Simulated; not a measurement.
CuO:

```xyz
4
Lattice="1.9910 -2.1536 0.0000 1.9910 2.1536 0.0000 0.0000 0.0000 5.1559" Properties=species:S:1:pos:R:3 pbc="T T T"
Cu    0.9955   -1.0768    0.0000
Cu    0.9955    1.0768    2.5780
O     1.9910    0.0000    1.2890
O     1.9910    0.0000    3.8669
```

Measurements of this composition are mostly on another form, of space group No. 15.

```yaml
Program: an electronic-structure code
Task: relaxation of cell and atoms
Functional: PBE0
Potentials_or_basis: built-in PAW
Cutoff: "420 eV (not typed: the program's choice for these potentials)"
k_mesh: 6 × 6 × 4
Occupations: fermi-dirac, width 0.05 eV
Spin: no spin polarisation
```

At the start: volume 11.05 Å³/atom.

How do energy, volume and symmetry change on relaxing?

It ends after 8 steps and the volume is 10.84 Å³/atom (-1.9 %); space group Cccm (No. 66, to 0.05 Å).

Step by step:
```csv
step,energy change (eV),largest force (eV/Å),volume (Å³)
1,0.0000,0.0000,44.21
2,-0.0093,0.0000,43.79
3,-0.0138,0.0000,43.33
4,-0.0139,0.0000,43.38
5,-0.0139,0.0000,43.39
6,-0.0111,0.0000,43.39
7,-0.0112,0.0000,43.38
8,-0.0112,0.0000,43.38
```

Final structure:
```cif
data_structure
_symmetry_space_group_name_H-M 'P 1'
_symmetry_Int_Tables_number 1
_cell_length_a 2.9153
_cell_length_b 2.9153
_cell_length_c 5.1096
_cell_angle_alpha 90.000
_cell_angle_beta 90.000
_cell_angle_gamma 92.659
_cell_volume 43.38
loop_
_atom_site_label
_atom_site_type_symbol
_atom_site_fract_x
_atom_site_fract_y
_atom_site_fract_z
_atom_site_occupancy
Cu1 Cu 0.50000 0.00000 0.00000 1
Cu2 Cu 0.00000 0.50000 0.50000 1
O1 O 0.50000 0.50000 0.25000 1
O2 O 0.50000 0.50000 0.75000 1
```

Caveat: the plane-wave basis is chosen anew once the cell has moved, so the energies of steps on either side of that aren't comparable; the pressure holds a Pulay correction of +0.6 GPa for the finite cutoff; the run has no spin polarisation; the PAW data sets come from PBE, with cores solved anew for the run's functional, which leaves a small shift of forces and pressure.

Cost: the PBE0 cell relaxation behind this (4 atoms in its input) needed 3.2 min of wall time on one NVIDIA H100 GPU, with 2 threads of AMD EPYC 7R13 (Zen 3). The host was shared, and the program was a development build.
